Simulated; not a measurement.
LaS:

```
La S
1.0
     0.00000    2.92700    2.92700
     2.92700    0.00000    2.92700
     2.92700    2.92700    0.00000
La S
1 1
Direct
  0.00000 0.00000 0.00000
  0.50000 0.50000 0.50000
```

Base run:

- Program: an electronic-structure code
- Functional: r2SCAN
- Potentials or basis: built-in PAW
- Cutoff: 500 eV (not typed: the program's choice for these potentials)
- k mesh: 8 × 8 × 8
- Occupations: fermi-dirac, width 0.05 eV
- Spin: no spin polarisation
- Hubbard terms: La f U = 8 eV

Its results: band gap on the k mesh none (metal or under the smearing width); pressure 3.8 GPa.

Problem. The run is repeated on the same cell with these changes: hubbard terms from La f U = 8 eV to none; hubbard projectors from ortho-atomic (the default) to none. What comes out?

Solution. Band gap on the k mesh none (metal or under the smearing width); pressure 1.6 GPa.

Caveats: the magnetic or orbital state may not be the lowest; the PAW data sets come from PBE, with cores solved anew for the run's functional, which leaves a small shift of forces and pressure; U without spin polarisation on a metal has little footing (some runs); the density of states is complete only up to the lowest level of the last band computed (some runs); spin-orbit coupling is left out, which moves the levels of the heavy elements (some runs).

Run times: of two timed runs behind this (inputs of 2 atoms), the shorter took 5.2 s of wall time and the longer 5.8 s, on 2 threads of Arm Neoverse V1. For example: r2SCAN band structure, 5.8 s. Launch command: `dft run input.yaml --threads 2 --pin off --max-ram 5632MiB --backend cpu --events-out ev --progress --plain --runs-dir out`. The hosts were shared with other jobs. The program was a development build.
